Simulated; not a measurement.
# EuMn2P2 (P-3m1): further runs

The runs below take EuMn2P2 through single point, with PBEsol.

Program: an electronic-structure code. These are calculated values, not measurements. Logs are shortened: lines on timing, memory, paths and dates and some standing lists are left out, and cuts for length are marked.

**Measured values to compare with.**

From “Magnetic phase crossover in strongly correlated EuMn2P2”, 2022, arxiv:2209.01707, for a bulk crystal of EuMn2P2: band gap 0.2 eV (from transport).

How close the calculation comes is told below.

### Step 1. The crystal as given

The structure is trigonal, space group P-3m1 (No. 164). Conventional cell: a = 4.143 Å, b = 4.143 Å, c = 7.034 Å, α = 90.00°, β = 90.00°, γ = 120.00°. Eu (site symmetry -3m) has 6 P at 3.01 Å as nearest neighbours. Mn (site symmetry 3m) is surrounded by 4 P at 2.53 to 2.54 Å. P (site symmetry 3m) is surrounded by 4 Mn at 2.53 to 2.54 Å.

### Step 2. Single point, PBEsol, collinear spin, ferrimagnetic start

Contents of input.yaml:

```yaml
crystal:
  lattice:
    - [4.143, 0.0, 0.0]
    - [-2.0715, 3.5879432479, 0.0]
    - [0.0, 0.0, 7.034]
  atoms:
    - { symbol: Eu, position: [0.0, 0.0, 0.0], spin: 7.0 }
    - { symbol: Mn, position: [0.6666666667, 0.3333333333, 0.38], spin: -2.0 }
    - { symbol: Mn, position: [0.3333333333, 0.6666666667, 0.62], spin: 4.0 }
    - { symbol: P, position: [0.6666666667, 0.3333333333, 0.74] }
    - { symbol: P, position: [0.3333333333, 0.6666666667, 0.26] }
hamiltonian:
  xc: pbesol
  pseudopotentials: { kind: paw }
magnetization:
  spin_polarized: true
kpoints:
  mp_grid: { grid: [8, 8, 4] }
scf:
  occupations: { method: fermi_dirac, width: 0.05 }
output:
  forces: true
  stress: true
  eigenvalues: true
```

Potentials or basis: built-in PAW.

The run is started by

```
$ dft run input.yaml --threads 2 --pin off --max-ram 5632MiB --backend cpu --events-out ev --progress --plain --runs-dir out
```

Standard output:

```text
Warning: RAYON_NUM_THREADS=2 ignored (pool sized by the plan → 2); use --threads N
Engine: dft, aarch64-unknown-linux-gnu
Pseudopotentials: kind: paw
Pseudopotential: Eu, paw, valence charge 17, recommended cutoff 420 eV (normal), Eu.paw
Pseudopotential: Mn, paw, valence charge 15, recommended cutoff 420 eV (normal), Mn.paw
Pseudopotential: P, paw, valence charge 5, recommended cutoff 420 eV (normal), P.paw
Functional definition: PBEsol
  exchange = pbesol_x
  correlation = pbesol_c
Crystal: 5 atoms, lattice volume = 104.559 Å³
Basis set: ecut = 420 eV, 2027 PW (Γ), exchange–correlation on 60×60×96 points (8 copies of the dense FFT grid, shifted against one another)
Bands: 42, of which v1, the nominal top of the filled ones, is band 29 counted from 1 (28 counted from 0)
Symmetry: 6 space group operations
Space group: P3m1 (ITA 156), of the structure as read, at distance tolerance 4.7e-5 Å
Magnetic group: BNS 156.49 (UNI 1279), of the structure as read, at distance tolerance 4.7e-5 Å
k-points: 35 of 256 (time reversal used)
Non-local potential: Eu, projectors of the file, l = 0: 3, l = 1: 2, l = 2: 2, l = 3: 3
Non-local potential: Mn, projectors of the file, l = 0: 3, l = 1: 2, l = 2: 3, l = 3: 1
Non-local potential: P, projectors of the file, l = 0: 2, l = 1: 2, l = 2: 2
PAW form: soft (Blöchl's): semilocal exchange-correlation on the pseudo side does not see the compensation charge
PAW frozen core: Eu, regenerated for the run's functional, and the local potential with it (the file was generated under x = pbe(κ = 0.804, μ = 0.2195149727645171), c = pbe(β = 0.06672455060314922))
PAW frozen core: Mn, regenerated for the run's functional, and the local potential with it (the file was generated under x = pbe(κ = 0.804, μ = 0.2195149727645171), c = pbe(β = 0.06672455060314922))
PAW frozen core: P, regenerated for the run's functional, and the local potential with it (the file was generated under x = pbe(κ = 0.804, μ = 0.2195149727645171), c = pbe(β = 0.06672455060314922))
PAW one-centre angular grid: Eu, 590 points (default); XC on 64 Gauss nodes
[... 24 lines left out ...]
SCF iter  15: F=—  HF=-17885.025736 eV  |F-HF|=—  |Δ(HF+E_count)|=   1.14e-7  Δρ=4.76e-6 (↑4.76e-6 ↓1.28e-6)  dr2=4.68e-8  dr2_m=5.21e-9  M=6.863 μB ∫|m|=14.967 μB  β_m=0.97  ethr=6.44e-10  ⟨swp⟩=2.0  Hψ=4293  notcnv=0  defer=264
SCF iter  16: F=—  HF=-17885.025736 eV  |F-HF|=—  |Δ(HF+E_count)|=   8.91e-9  Δρ=1.14e-6 (↑1.14e-6 ↓7.38e-7)  dr2=4.96e-9  dr2_m=2.96e-10  M=6.863 μB ∫|m|=14.967 μB  β_m=0.99  ethr=8.21e-11  ⟨swp⟩=2.0  Hψ=4387  notcnv=0  defer=264
SCF iter  17: F=-17885.025736 eV  HF=-17885.025736 eV  |F-HF|=6.58e-9  |Δ(HF+E_count)|=   1.25e-9  Δρ=1.78e-6 (↑1.78e-6 ↓7.44e-7)  dr2=6.54e-9  dr2_m=5.73e-10  M=6.863 μB ∫|m|=14.967 μB  ethr=8.71e-12  ⟨swp⟩=10.4  Hψ=13708  notcnv=0
SCF 1 converged in 17 iterations: F = -17885.025736 eV  dr2 = 6.54e-9
SCF converged after 17 iterations
Magnetization: 6.8626 μB (31.9313 up, 25.0687 down)
Absolute magnetization: 14.9669 μB (∫|ρ↑−ρ↓|, with the PAW one-centre terms)
Spin contamination: 4.0039 ħ² per cell (⟨S²⟩ above its minimum at these occupations)
Per-site moments (μB) at R_I (Å): [(6.645285711536009, 1.2420387155546793), (-3.60587728299011, 1.0445490000000002), (3.6287543631123036, 1.0445490000000002), (-0.022797389499530533, 1.0445490000000002), (-0.02110316066048455, 1.0445490000000002)]
Free energy (F): -17885.025736 eV
Harris-Foulkes:  -17885.025736 eV  (|F-HF|=6.58e-9)
Internal energy: -17884.996373 eV  (E = F + TS)
E sigma→0 (E₀):  -17885.011055 eV
Entropy (-TS):   -0.029362 eV (-5.872 meV/atom)
Fermi energy:    10.250936 eV
--- Per-component energies (eV) ---
  E_band       = -605.023969
  E_kinetic    = 1093.981301
  E_local      = -7085.224352  (includes V_loc(G=0)·N_el)
  E_nonlocal   = 1032.109047
  E_hartree    = 2901.556572
  E_xc         = -521.075166
  E_vxc        = -610.335882  (∫ρ·V_xc dr)
  E_paw        = -9938.840728  (= ΣΔE_a)
  E_vpaw       = -838.669690  (= ΣTr[D̂ρ^β])
  E_aug_tail   = -0.000014  (compensation charges beyond the density's cutoff)
  E_ewald      = -5368.521358
  E_core_change = 1.018324  (= ΣΔE_core)
  E_smearing   = -0.029362  (= −TS)
  E_closure    = 0.000000  (closes the sum)
  Σ components = -17885.025736   (vs F -17885.025736, Δ=0.00e0)
--- Forces (eV/Å), atoms counted from 1 ---
  atom   1  Eu     0.00000000    -0.00000000     0.16295110
  atom   2  Mn     0.00000000    -0.00000000     0.33356376
  atom   3  Mn    -0.00000000     0.00000000    -0.51798107
  atom   4  P     -0.00000000    -0.00000000    -1.07465390
  atom   5  P      0.00000000     0.00000000     1.09612197
  max |Σ_I F_I| component: 1.86e-6 eV/Å
--- Stress (GPa, compression-positive) ---
       -8.486470      -0.000000      -0.000000
       -0.000000      -8.486470      -0.000000
       -0.000000      -0.000000     -12.499737
  P = ⅓ Tr σ = -9.8242 GPa (-98.242 kbar)
--- Band table (eV; the first three rows and the last of 70) ---
  k-point 0 ↑: bands = ["-70.9025", "-66.8534", "-39.8191", "-39.8191", "-39.6608", "-35.8210", "-35.7675", "-35.7675", "-30.8940", "-9.7146", "-9.5397", "-9.5397", "-0.9222", "0.2560", "5.2940", "6.3666", "6.3666", "6.8574", "7.1874", "7.1874", "8.1257", "8.1257", "9.3289", "9.7152", "9.7152", "9.8616", "9.9157", "9.9157", "10.0162", "10.1285", "10.5590", "10.5590", "10.9532", "10.9532", "11.6063", "11.9868", "12.5493", "12.6041", "12.6041", "12.8890", "12.8890", "13.8747"]
  k-point 1 ↑: bands = ["-70.9025", "-66.8534", "-39.8191", "-39.8191", "-39.6608", "-35.8210", "-35.7675", "-35.7675", "-30.8940", "-9.7154", "-9.5397", "-9.5397", "-0.7852", "0.0578", "5.5081", "6.3514", "6.3514", "6.8057", "7.1885", "7.1885", "8.1944", "8.1944", "9.0537", "9.7270", "9.7270", "9.8668", "9.9186", "9.9186", "10.0162", "10.0616", "10.3748", "10.3748", "10.9765", "10.9765", "11.2611", "12.4807", "12.4807", "12.5543", "13.0168", "13.0168", "13.1484", "13.7249"]
  k-point 2 ↑: bands = ["-70.9025", "-66.8534", "-39.8191", "-39.8191", "-39.6608", "-35.8210", "-35.7675", "-35.7675", "-30.8940", "-9.7162", "-9.5397", "-9.5397", "-0.5171", "-0.2686", "5.7695", "6.3367", "6.3367", "6.7052", "7.1900", "7.1900", "8.2675", "8.2675", "8.7947", "9.7471", "9.7471", "9.8737", "9.9279", "9.9279", "10.0162", "10.0242", "10.1802", "10.1802", "11.0265", "11.0265", "11.1469", "12.2946", "12.2946", "12.9168", "13.1966", "13.1966", "13.2746", "14.4069"]
  k-point 34 ↓: bands = ["-70.7791", "-66.9464", "-39.6874", "-39.6871", "-39.5592", "-35.8968", "-35.8702", "-35.8697", "-27.8910", "-7.5706", "-7.4763", "-7.4403", "0.2329", "0.4256", "5.7475", "5.9964", "6.4736", "6.9606", "7.0680", "7.3299", "7.5306", "8.0514", "8.1837", "8.6032", "8.8404", "10.6005", "10.8117", "11.1844", "11.6380", "11.8529", "13.1789", "13.6628", "14.0749", "14.3010", "14.4339", "14.4511", "14.6151", "14.7006", "14.8349", "15.2376", "15.4724", "15.8729"]
```

It took 35 s on 2 threads of Arm Neoverse V1, shared host; peak memory 0.54 GiB.

What came out:

```
Free energy            : -17885.0257 eV
Pressure               : -9.8 GPa
Largest force          : 1.096 eV/Å
Band gap on the k mesh : none (metal or under the smearing width)
Net moment             : 6.86 μB per cell
Absolute moment        : 14.97 μB per cell
Site moments           : Eu +6.65; Mn -3.61, +3.63; P -0.02 μB
```

Forces in eV/Å, atoms in the order of the input:
```
Eu   0.000  0.000  0.163
Mn   0.000  0.000  0.334
Mn   0.000  0.000 -0.518
P    0.000  0.000 -1.075
P    0.000  0.000  1.096
```

Caveat: spin-orbit coupling is left out, which moves the levels of the heavy elements; without U or exact exchange the f levels are misplaced, which can close gaps and shift moments and volumes; the PAW data sets come from PBE, with cores solved anew for the run's functional, which leaves a small shift of forces and pressure; forces of over 1 eV/Å show positions far from the minimum, so gaps and moduli don't describe the material at rest.

### Step 3. Single point, PBEsol, collinear spin, random start

input.yaml, as its differences from that of step 2:

```diff
@@ -6,5 +6,5 @@
   atoms:
-    - { symbol: Eu, position: [0.0, 0.0, 0.0], spin: 7.0 }
-    - { symbol: Mn, position: [0.6666666667, 0.3333333333, 0.38], spin: -2.0 }
-    - { symbol: Mn, position: [0.3333333333, 0.6666666667, 0.62], spin: 4.0 }
+    - { symbol: Eu, position: [0.0, 0.0, 0.0], spin: 5.79 }
+    - { symbol: Mn, position: [0.6666666667, 0.3333333333, 0.38], spin: -1.07 }
+    - { symbol: Mn, position: [0.3333333333, 0.6666666667, 0.62] }
     - { symbol: P, position: [0.6666666667, 0.3333333333, 0.74] }
```

Potentials or basis: built-in PAW.

The run is started by

```
$ dft run input.yaml --threads 2 --pin off --max-ram 5632MiB --backend cpu --events-out ev --progress --plain --runs-dir out
```

Run time: 55 s. Hardware: 2 threads of Arm Neoverse V1, shared host; peak memory 0.61 GiB.

It converged, with:

- Free energy: -17885.0257 eV
- Pressure: -9.8 GPa
- Largest force: 1.096 eV/Å
- Band gap on the k mesh: none (metal or under the smearing width)
- Net moment: 6.86 μB per cell
- Absolute moment: 14.97 μB per cell
- Site moments: Eu +6.65; Mn -3.61, +3.63; P -0.02 μB

Forces on the atoms (eV/Å):
```
Eu   0.000  0.000  0.163
Mn   0.000  0.000  0.334
Mn   0.000  0.000 -0.518
P    0.000  0.000 -1.075
P    0.000  0.000  1.096
```

Stress tensor (GPa, compression positive):
```
 -8.49   0.00   0.00
  0.00  -8.49   0.00
  0.00   0.00 -12.50
```

Levels at points of the mesh, in eV from the Fermi level:
Spin up:
```
             k point  band 28  band 29  band 30  band 31  band 32  band 33  band 34  band 35  band 36  band 37
  (0.00, 0.00, 0.00)    -0.34    -0.23    -0.12     0.31     0.31     0.70     0.70     1.36     1.74     2.30
 (0.00, 0.00, -0.50)    -0.32    -0.23    -0.23    -0.07    -0.07     0.78     0.78     0.90     2.04     2.04
 (0.00, -0.50, 0.00)    -0.35    -0.30    -0.29    -0.26    -0.18    -0.05     0.89     1.00     1.10     1.50
(0.00, -0.50, -0.50)    -0.35    -0.30    -0.30    -0.26    -0.16     0.31     0.67     0.99     1.19     1.96
```
Spin down:
```csv
k point,band 23,band 24,band 25,band 26,band 27,band 28
"(0.00, 0.00, 0.00)",-0.66,0.12,0.12,0.73,0.73,1.43
"(0.00, 0.00, -0.50)",-1.30,-0.13,-0.13,0.75,0.75,1.10
"(0.00, -0.50, 0.00)",-2.05,-1.62,-1.26,-0.10,0.79,0.94
"(0.00, -0.50, -0.50)",-2.16,-1.24,-1.09,0.40,0.52,0.93
```

Caveat: spin-orbit coupling is left out, which moves the levels of the heavy elements; without U or exact exchange the f levels are misplaced, which can close gaps and shift moments and volumes; the PAW data sets come from PBE, with cores solved anew for the run's functional, which leaves a small shift of forces and pressure; forces of over 1 eV/Å show positions far from the minimum, so gaps and moduli don't describe the material at rest.

### Step 4. Single point, PBEsol, collinear spin, ferromagnetic start

input.yaml, as its differences from that of step 3:

```diff
@@ -6,5 +6,5 @@
   atoms:
-    - { symbol: Eu, position: [0.0, 0.0, 0.0], spin: 5.79 }
-    - { symbol: Mn, position: [0.6666666667, 0.3333333333, 0.38], spin: -1.07 }
-    - { symbol: Mn, position: [0.3333333333, 0.6666666667, 0.62] }
+    - { symbol: Eu, position: [0.0, 0.0, 0.0], spin: 8.5 }
+    - { symbol: Mn, position: [0.6666666667, 0.3333333333, 0.38], spin: 5.5 }
+    - { symbol: Mn, position: [0.3333333333, 0.6666666667, 0.62], spin: 5.5 }
     - { symbol: P, position: [0.6666666667, 0.3333333333, 0.74] }
```

The run is started by

```
$ dft run input.yaml --threads 2 --pin off --max-ram 5632MiB --backend cpu --events-out ev --progress --plain --runs-dir out
```

Run time: 32 s. Hardware: 2 threads of Arm Neoverse V1, shared host; peak memory 0.68 GiB.

The run converged. Its results:

| Item | Value |
| --- | --- |
| Free energy | -17884.4048 eV |
| Pressure | -12.3 GPa |
| Largest force | 1.038 eV/Å |
| Band gap on the k mesh | none (metal or under the smearing width) |
| Net moment | 13.75 μB per cell |
| Absolute moment | 14.25 μB per cell |
| Site moments | Eu +6.64; Mn +3.26; P -0.10 μB |

Forces in eV/Å, atoms in the order of the input:
```
Eu   0.000  0.000  0.000
Mn   0.000  0.000  0.209
Mn   0.000  0.000 -0.209
P    0.000  0.000 -1.038
P    0.000  0.000  1.038
```

Stress tensor (GPa, compression positive):
```
-12.09   0.00   0.00
  0.00 -12.09   0.00
  0.00   0.00 -12.71
```

Levels at points of the mesh, in eV from the Fermi level:
Spin up:
```tsv
k point	band 33	band 34	band 35	band 36	band 37	band 38
(0.00, 0.00, 0.00)	-0.14	-0.14	1.24	1.39	1.47	1.47
(0.00, 0.00, -0.50)	-0.29	-0.05	-0.05	0.94	0.94	2.18
(0.00, -0.50, 0.00)	-0.36	-0.34	-0.19	-0.18	0.07	1.93
(0.00, -0.50, -0.50)	-0.37	-0.33	-0.33	0.44	0.78	1.33
```
Spin down:
```csv
k point,band 18,band 19,band 20,band 21,band 22,band 23,band 24,band 25,band 26,band 27
"(0.00, 0.00, 0.00)",-2.26,-2.26,-2.14,-0.09,-0.09,1.17,1.26,1.26,1.88,2.11
"(0.00, 0.00, -0.50)",-2.60,-2.06,-2.06,0.13,0.13,0.94,0.94,1.25,1.41,1.62
"(0.00, -0.50, 0.00)",-2.53,-2.44,-2.08,-0.60,0.00,0.14,0.85,0.91,1.21,1.40
"(0.00, -0.50, -0.50)",-2.45,-2.26,-2.16,-0.08,-0.07,-0.07,0.51,1.11,1.17,1.50
```

Caveat: the magnetic or orbital state may not be the lowest; spin-orbit coupling is left out, which moves the levels of the heavy elements; without U or exact exchange the f levels are misplaced, which can close gaps and shift moments and volumes; only a ferromagnetic start was run, and an antiferromagnetic order may lie lower in energy; the PAW data sets come from PBE, with cores solved anew for the run's functional, which leaves a small shift of forces and pressure; forces of over 1 eV/Å show positions far from the minimum, so gaps and moduli don't describe the material at rest. The state reached can hang on the start; a lower one may exist.

### Step 5. Single point, PBEsol, non-collinear spin, random start

Contents of input.yaml:

```yaml
crystal:
  lattice:
    - [4.143, 0.0, 0.0]
    - [-2.0715, 3.5879432479, 0.0]
    - [0.0, 0.0, 7.034]
  atoms:
    - { symbol: Eu, position: [0.0, 0.0, 0.0], spin: 5.79, spin_axis: [-2.218, -2.884, -4.504] }
    - { symbol: Mn, position: [0.6666666667, 0.3333333333, 0.38], spin: 1.07, spin_axis: [0.083, 0.877, 0.607] }
    - { symbol: Mn, position: [0.3333333333, 0.6666666667, 0.62] }
    - { symbol: P, position: [0.6666666667, 0.3333333333, 0.74] }
    - { symbol: P, position: [0.3333333333, 0.6666666667, 0.26] }
hamiltonian:
  xc: pbesol
  pseudopotentials: { kind: paw }
magnetization:
  noncollinear: true
  spin_orbit: false
kpoints:
  mp_grid: { grid: [6, 6, 3] }
scf:
  occupations: { method: fermi_dirac, width: 0.05 }
output:
  forces: true
  stress: true
  eigenvalues: true
  write_density: true
  write_potential: true
  elf: true
  volumetric_format: npy
```

The run is started by

```
$ dft run input.yaml --threads 2 --pin off --max-ram 5632MiB --backend cpu --events-out ev --progress --plain --runs-dir out
```

Wall time 9.6 min (2 threads of Arm Neoverse V1, shared host); peak memory 0.66 GiB.

Results (log left out):

```yaml
Free_energy: -17885.0291 eV
Pressure: -9.8 GPa
Largest_force: 1.080 eV/Å
Band_gap_on_the_k_mesh: none (metal or under the smearing width)
Net_moment: 6.65 μB per cell
Absolute_moment: 14.98 μB per cell
```

Forces in eV/Å, atoms in the order of the input:
```
Eu   0.000  0.000  0.007
Mn   0.000  0.000  0.413
Mn   0.000  0.000 -0.422
P    0.000  0.000 -1.079
P    0.000  0.000  1.080
```

Stress tensor (GPa, compression positive):
```
 -8.50   0.00   0.00
  0.00  -8.50   0.00
  0.00   0.00 -12.48
```

Levels at points of the mesh, in eV from the Fermi level:
| k point | band 54 | band 55 | band 56 | band 57 | band 58 | band 59 | band 60 | band 61 |
| --- | --- | --- | --- | --- | --- | --- | --- | --- |
| (0.00, 0.00, 0.00) | 0.07 | 0.07 | 0.35 | 0.35 | 0.64 | 0.64 | 0.80 | 0.80 |
| (0.00, -0.50, 0.00) | -0.29 | -0.29 | -0.25 | -0.22 | -0.17 | 0.04 | 0.79 | 0.89 |

Moments on the atoms (μB; x, y, z):
```
Eu  -0.75 -4.98 -3.81
Mn   2.29 -1.61  2.03
Mn  -2.28  1.72 -1.96
P   -0.02  0.03 -0.01
P    0.03 -0.01  0.03
```

Caveat: spin-orbit coupling is left out, which moves the levels of the heavy elements; without U or exact exchange the f levels are misplaced, which can close gaps and shift moments and volumes; the PAW data sets come from PBE, with cores solved anew for the run's functional, which leaves a small shift of forces and pressure; forces of over 1 eV/Å show positions far from the minimum, so gaps and moduli don't describe the material at rest; the starting moments weren't kept. The state reached can hang on the start; a lower one may exist.

### Step 6. The runs side by side

| spin | k mesh | gap on the mesh (eV) | pressure (GPa) | moment (μB) | largest force (eV/Å) |
| --- | --- | --- | --- | --- | --- |
| collinear, ferrimagnetic start | 8 × 8 × 4 | none | -9.8 | 6.86 | 1.10 |
| collinear, random start | 8 × 8 × 4 | none | -9.8 | 6.86 | 1.10 |
| non-collinear, random start | 6 × 6 × 3 | none | -9.8 | 6.65 | 1.08 |

Alike in all rows: task single point; level PBEsol; potentials or basis built-in PAW; cell as given; cutoff (eV) 420; smearing fermi-dirac 0.05 eV.

Every run on the cell as given and a fine mesh finds a metal.

Caveats: spin-orbit coupling is left out, which moves the levels of the heavy elements; without U or exact exchange the f levels are misplaced, which can close gaps and shift moments and volumes; the PAW data sets come from PBE, with cores solved anew for the run's functional, which leaves a small shift of forces and pressure; forces of over 1 eV/Å show positions far from the minimum, so gaps and moduli don't describe the material at rest; the starting moments weren't kept (some runs).

Total energies depend on the potentials used, so only differences within one code and one set of settings carry meaning.

### Step 7. Against experiment

Step 2. A measured gap of EuMn2P2 is 0.2 eV (from transport; “Magnetic phase crossover in strongly correlated EuMn2P2”, 2022, arxiv:2209.01707); the calculated 0.00 eV misses it by -0.20 eV. Spin-orbit coupling on Eu is left out. The value is that of PBEsol on a finite k mesh, which can miss the band edges, without temperature or zero-point motion. Semilocal functionals fall short of measured gaps as a rule. The run's magnetic order (collinear spin, ferrimagnetic start) needn't be the measured crystal's.

Step 3. A measured gap of EuMn2P2 is 0.2 eV (from transport; “Magnetic phase crossover in strongly correlated EuMn2P2”, 2022, arxiv:2209.01707); the calculated 0.00 eV misses it by -0.20 eV. Spin-orbit coupling on Eu is left out. The value is that of PBEsol on a finite k mesh, which can miss the band edges, without temperature or zero-point motion. Semilocal functionals fall short of measured gaps as a rule. The run's magnetic order (collinear spin, random start) needn't be the measured crystal's.

Step 5. The gap isn't set beside the deposited one, since this odd mesh misses points on the zone boundary.
